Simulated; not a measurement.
# CuCl2 (P4/mmm): convergence with ecutfock ratio

Aim: find how far ecutfock ratio must go before the results for CuCl2 settle, at PBE0. This setting moves, with any that are tied to it; all else stays.

Everything below comes from runs of the program. Logs are shortened: lines on timing, memory, paths and dates and some standing lists are left out, and cuts for length are marked.

## 1. The crystal as given

It takes space group P4/mmm (No. 123, tetragonal). The conventional cell has a = 4.521 Å, b = 4.521 Å, c = 4.318 Å, α = 90.00°, β = 90.00°, γ = 90.00°. Around Cu (site symmetry 4/mmm) lie 4 Cl at 2.26 Å. Cl (site symmetry mmm) is surrounded by 2 Cu at 2.26 Å.

Measurements of this composition are mostly on another form, of space group No. 12.

## 2. With ecutfock ratio 1

Contents of input.yaml:

```yaml
crystal:
  lattice:
    - [4.520648, 0.0, 0.0]
    - [0.0, 4.520648, 0.0]
    - [0.0, 0.0, 4.317712]
  atoms:
    - { symbol: Cu, position: [0.0, 0.0, 0.0] }
    - { symbol: Cl, position: [0.0, 0.5, 0.0] }
    - { symbol: Cl, position: [0.5, 0.0, 0.0] }
hamiltonian:
  xc: pbe0
  pseudopotentials: { kind: nc }
kpoints:
  mp_grid: { grid: [3, 3, 3] }
scf:
  occupations: { method: methfessel_paxton, width: 0.1 }
  exx: { ecutfock_ratio: 1 }
output:
  forces: true
  stress: true
  eigenvalues: true
```

Potentials or basis: NC with PseudoDojo standard (PBE files).

Command:

```
$ dft run input.yaml --threads 2 --pin off --max-ram 5632MiB --backend cpu --events-out ev --progress --plain --runs-dir out
```

Log:

```text
Warning: output.stress: scf.convergence.dr2_threshold = 1e-7 eV (the SCF's general default) is looser than the 3e-10 eV advised for a printed stress (1e-10 eV for each atom of the cell: 3). What an SCF threshold leaves in a stress goes as its square root, and in the free energy as the threshold itself, and one threshold admits the most on a small cell: of the crystals measured, under no hybrid functional and no lock of the moments, on runs that ended without the residual-converged pass, on stresses that held no estimate of that error, the worst erred by over 100 MPa in a component at 1e-7 eV an atom and by under 5 at 1e-10. Set scf.convergence.dr2_threshold to 3e-10 eV or tighter. The threshold is an SCF's pass mark: one that does not reach it within its budget of iterations ends unconverged, or closes short of it on a stop that the run arms, and scf.convergence.dr2_threshold's page says what that costs each kind of run
Warning: output.stress: scf.exx.energy_threshold = 1e-6 eV is looser than the 3e-8 eV advised for a stress under a hybrid functional (1e-8 eV for each atom of the cell: 3). Every SCF of the exchange loop can meet its threshold on dr2 while the loop round them stops early: no threshold on dr2 bounds what that leaves in the stress. Set scf.exx.energy_threshold to 3e-8 eV or tighter. The threshold is the loop's pass mark: a loop that does not reach it within its budget of cycles ends unconverged, and scf.exx.energy_threshold's page has the law
settings of this run that can trade accuracy for cost: scf.exx.ecutfock_ratio: 1 (norm-conserving) | under the files' recommended ratio and basis.ecutrho_ratio (paw). Do not mix this run's numbers with those of runs without the same settings; the input reference describes each key
Warning: RAYON_NUM_THREADS=2 ignored (pool sized by the plan → 2); use --threads N
Engine: dft, x86_64-unknown-linux-gnu
Pseudopotentials: kind: nc
Pseudopotential: Cu, nc, valence charge 19, recommended cutoff 1251.723767 eV (normal), Cu.nc.paw
Pseudopotential: Cl, nc, valence charge 7, recommended cutoff 789.130201 eV (normal), Cl.nc.paw (PseudoDojo's, or run here from an input of PseudoDojo's: the run reads no file of this project's for it)
Functional definition: PBE0
  parameter a = 0.25
  parameter kappa = 0.804
  parameter beta = 0.06672455060314922
  exchange = (1 - a)*pbe_x(kappa = kappa, mu = beta*pi^2/3) + a*exact_x
  correlation = pbe_c(beta = beta)
Crystal: 3 atoms, lattice volume = 88.238 Å³
Basis set: ecut = 1251.723767 eV, 8833 PW (Γ), exchange–correlation on 108×108×100 points (8 copies of the dense FFT grid, shifted against one another)
Bands: 21, of which v1, the nominal top of the filled ones, is band 17 counted from 1 (16 counted from 0)
Symmetry: 16 space group operations
Space group: P4/mmm (ITA 123), of the structure as read, at distance tolerance 4.5e-5 Å
k-points: 6 of 27
Non-local potential: Cu, projectors of the file, l = 0: 2, l = 1: 2, l = 2: 2, l = 3: 1
Non-local potential: Cl, projectors of the file, l = 0: 2, l = 1: 2, l = 2: 2
Initial density: superposition of atomic densities (chi_scale 0.1, normalization cell, long waves kept (reshape's long-wave potential 0.03 eV rms))
Initial wavefunctions: pseudopotential atomic-orbital guess
Functional: x = pbe(κ = 0.804, μ = 0.2195149727645171), c = pbe(β = 0.06672455060314922), warm-up for x = 0.75 pbe(κ = 0.804, μ = 0.2195149727645171) + 0.25 exact, c = pbe(β = 0.06672455060314922)
SCF iter   1: F=—  HF=-6058.123770 eV  |F-HF|=—  |Δ(HF+E_count)|=         —  Δρ=8.58e-2  dr2=4.96e0  ethr=1.00e-1  ⟨swp⟩=8.5  Hψ=437  notcnv=0
preconditioner: auto → none  [insulator: Δε(μ)=0.711 eV  Ē_g=11.431 eV  σ=0.100 eV  W_gap=0.82  n_scr=18 (ndim 8)  ℏωp=19.8 eV  f_vac=0.296  D(μ)=4.56/eV (n_scr^D=32)]
[... 41 lines left out ...]
SCF iter   4: F=—  HF=-5999.327512 eV  |F-HF|=—  |Δ(HF+E_count)|=   8.08e-5  S|Δr|=    0.00e0  Δρ=5.06e-5  dr2=7.14e-7  ethr=3.26e-11  ⟨swp⟩=5.8  Hψ=533  notcnv=0  defer=4
SCF iter   5: F=—  HF=-5999.327512 eV  |F-HF|=—  |Δ(HF+E_count)|=   2.17e-7  S|Δr|=    0.00e0  Δρ=3.98e-6  dr2=1.70e-7  ethr=3.26e-11  ⟨swp⟩=5.3  Hψ=389  notcnv=0  defer=1
SCF iter   6: F=—  HF=-5999.327513 eV  |F-HF|=—  |Δ(HF+E_count)|=   7.39e-7  S|Δr|=    0.00e0  Δρ=1.31e-5  dr2=4.80e-8  ethr=6.37e-12  ⟨swp⟩=5.7  Hψ=439  notcnv=0  defer=3
SCF iter   7: F=-5999.327513 eV  HF=-5999.327513 eV  |F-HF|=4.46e-11  |Δ(HF+E_count)|=   1.35e-8  S|Δr|=    0.00e0  Δρ=6.76e-7  dr2=1.07e-8  ethr=6.37e-12  ⟨swp⟩=4.2  Hψ=351  notcnv=0  defer=1
SCF 3 converged in 7 iterations: F = -5999.327513 eV  dr2 = 1.07e-8
  Residual-converged pass: ⟨swp⟩=3.0  Hψ=250  notcnv=0  max |occ|·‖R‖ = 2.4e-6 eV (tolerance 2.4e-6 eV)  dr2=1.07e-8  max |Δocc| = 3.0e-14
hybrid outer 2: dexx = +3.832e-6 eV, tail = 7.15e-8 eV, Δε = 5.54e-3 eV (about 1.91e-4 eV left of the loop's levels)
hybrid SCF converged: 2 outer / 17 inner (+15 warm-up), last move |dexx| = 3.83e-6 eV, tail = 7.15e-8 eV
Stability not checked: this state was not tested for a lower state beside it, because the functional holds exact exchange (a hybrid, or Hartree-Fock), whose exchange loop this test does not read (fock_operator; see scf.lower_state_search)
Free energy (F): -5999.327514 eV
Frozen-core exchange: scaled_semilocal
Harris-Foulkes:  -5999.327514 eV  (|F-HF|=4.46e-11)
Internal energy: -5999.323234 eV  (E = F + TS)
E sigma→0 (E₀):  -5999.326444 eV
Entropy (-TS):   -0.004279 eV (-1.426 meV/atom)
Fermi energy:    -0.260250 eV
--- Per-component energies (eV) ---
  E_band       = -790.401032
  E_kinetic    = 2681.318484
  E_local      = -7760.460594  (includes V_loc(G=0)·N_el)
  E_nonlocal   = -803.009130
  E_hartree    = 3028.119296
  E_xc         = -670.915754
  E_vxc        = -665.798443  (∫ρ·V_xc dr)
  E_exx        = -149.344340  (= α·E_x^exact, valence–valence)
  E_ewald      = -2325.031195
  E_smearing   = -0.004279  (= −TS)
  E_closure    = -0.000001  (closes the sum)
  Σ components = -5999.327514   (vs F -5999.327514, Δ=0.00e0)
--- Forces (eV/Å), atoms counted from 1 ---
  atom   1  Cu    -0.00000000     0.00000000     0.00000000
  atom   2  Cl     0.00000000     0.00000000     0.00000000
  atom   3  Cl    -0.00000000     0.00000000     0.00000000
  max |Σ_I F_I| component: 3.94e-30 eV/Å
--- Stress (GPa, compression-positive) ---
       -1.218153       0.000000       0.000000
        0.000000      -1.218153       0.000000
        0.000000       0.000000       0.348255
  P = ⅓ Tr σ = -0.6960 GPa (-6.960 kbar)
--- Band table (eV; the first three rows and the last of 6) ---
  k-point 0: bands = ["-116.9403", "-73.2298", "-73.2298", "-72.7561", "-16.0893", "-14.8704", "-4.1230", "-4.1230", "-3.2991", "-2.8296", "-2.8296", "-2.6203", "-2.3764", "-2.1054", "-1.1414", "-0.8447", "-0.8447", "4.8309", "8.1767", "11.4344", "12.3841"]
  k-point 1: bands = ["-116.9403", "-73.2299", "-73.2299", "-72.7560", "-16.0562", "-14.8493", "-4.0753", "-4.0753", "-3.2973", "-2.9449", "-2.8477", "-2.8477", "-2.5093", "-2.1026", "-1.4060", "-0.8178", "-0.8178", "5.5012", "8.8716", "10.7483", "11.7201"]
  k-point 2: bands = ["-116.9403", "-73.2306", "-73.2295", "-72.7561", "-15.7579", "-15.1186", "-5.3269", "-3.9229", "-3.4407", "-3.3120", "-2.8269", "-2.5608", "-1.9134", "-1.8766", "-0.9752", "-0.9545", "-0.6895", "7.0127", "9.1905", "10.9160", "11.1408"]
  k-point 5: bands = ["-116.9403", "-73.2305", "-73.2304", "-72.7561", "-15.4906", "-15.1692", "-5.8728", "-4.8339", "-4.3213", "-3.4693", "-3.3784", "-2.2285", "-1.7270", "-1.4735", "-1.1419", "-0.2999", "2.1628", "7.1060", "9.2072", "10.0436", "12.1947"]
settings of this run that can trade accuracy for cost: scf.exx.ecutfock_ratio: 1 (norm-conserving) | under the files' recommended ratio and basis.ecutrho_ratio (paw). Do not mix this run's numbers with those of runs without the same settings; the input reference describes each key
```

Run time: 37 s. Hardware: 2 threads of Intel Xeon Platinum 8488C (Sapphire Rapids), shared host; peak memory 1 GiB.

What came out:

```yaml
Free_energy: -5999.3275 eV
Pressure: -0.7 GPa
Band_gap_on_the_k_mesh: none (metal or under the smearing width)
```

## 3. With ecutfock ratio 2

Changes to input.yaml since step 2:

```diff
@@ -16,3 +16,3 @@
   occupations: { method: methfessel_paxton, width: 0.1 }
-  exx: { ecutfock_ratio: 1 }
+  exx: { ecutfock_ratio: 2 }
 output:
```

Potentials or basis: NC with PseudoDojo standard (PBE files).

Command:

```
$ dft run input.yaml --threads 2 --pin off --max-ram 5632MiB --backend cpu --events-out ev --progress --plain --runs-dir out
```

Run time: 71 s. Hardware: 2 threads of Intel Xeon Platinum 8488C (Sapphire Rapids), shared host; peak memory 4.2 GiB.

Results:

```
Free energy            : -5999.3274 eV
Pressure               : -0.7 GPa
Band gap on the k mesh : none (metal or under the smearing width)
```

## 4. With ecutfock ratio 3

Changes to input.yaml since step 3:

```diff
@@ -16,3 +16,3 @@
   occupations: { method: methfessel_paxton, width: 0.1 }
-  exx: { ecutfock_ratio: 2 }
+  exx: { ecutfock_ratio: 3 }
 output:
```

Command:

```
$ dft run input.yaml --threads 2 --pin off --max-ram 5632MiB --backend cpu --events-out ev --progress --plain --runs-dir out
```

It took 78 s on 2 threads of Intel Xeon Platinum 8488C (Sapphire Rapids), shared host; peak memory 4.3 GiB.

Results (log left out):

```yaml
Free_energy: -5999.3274 eV
Pressure: -0.7 GPa
Band_gap_on_the_k_mesh: none (metal or under the smearing width)
```

## 5. With ecutfock ratio 4

Changes to input.yaml since step 4:

```diff
@@ -16,3 +16,3 @@
   occupations: { method: methfessel_paxton, width: 0.1 }
-  exx: { ecutfock_ratio: 3 }
+  exx: { ecutfock_ratio: 4 }
 output:
```

Command:

```
$ dft run input.yaml --threads 2 --pin off --max-ram 5632MiB --backend cpu --events-out ev --progress --plain --runs-dir out
```

Wall time 79 s (2 threads of Intel Xeon Platinum 8488C (Sapphire Rapids), shared host); peak memory 4.4 GiB.

The run converged. Its results:

* Free energy: -5999.3274 eV
* Pressure: -0.7 GPa
* Band gap on the k mesh: none (metal or under the smearing width)

## 6. Result

| ecutfock ratio | energy less the tightest run, at zero smearing (meV/atom) | SCF cycles | CPU time (s) | peak memory (GiB) |
| --- | --- | --- | --- | --- |
| 1 | -0.05 | 32 | 71 | 1 |
| 2 | 0.00 | 32 | 140 | 4.2 |
| 3 | 0.00 | 32 | 150 | 4.3 |
| 4 | 0.00 | 32 | 150 | 4.4 |

Against the tightest run, the energy stays within 1 meV/atom from 1 on. The tightest run that finished is the yardstick and may itself not be fully converged.

Caveats: all runs use coarse meshes; the potentials were made for another functional, which shifts forces and pressure; this functional lacks dispersion, which binds the layers, so the pressure and a relaxed spacing across them are unreliable; an odd number of electrons without spin polarisation forces a metal; a magnetic or distorted state may lie lower; the run has no spin polarisation; the thresholds are loose for stress.
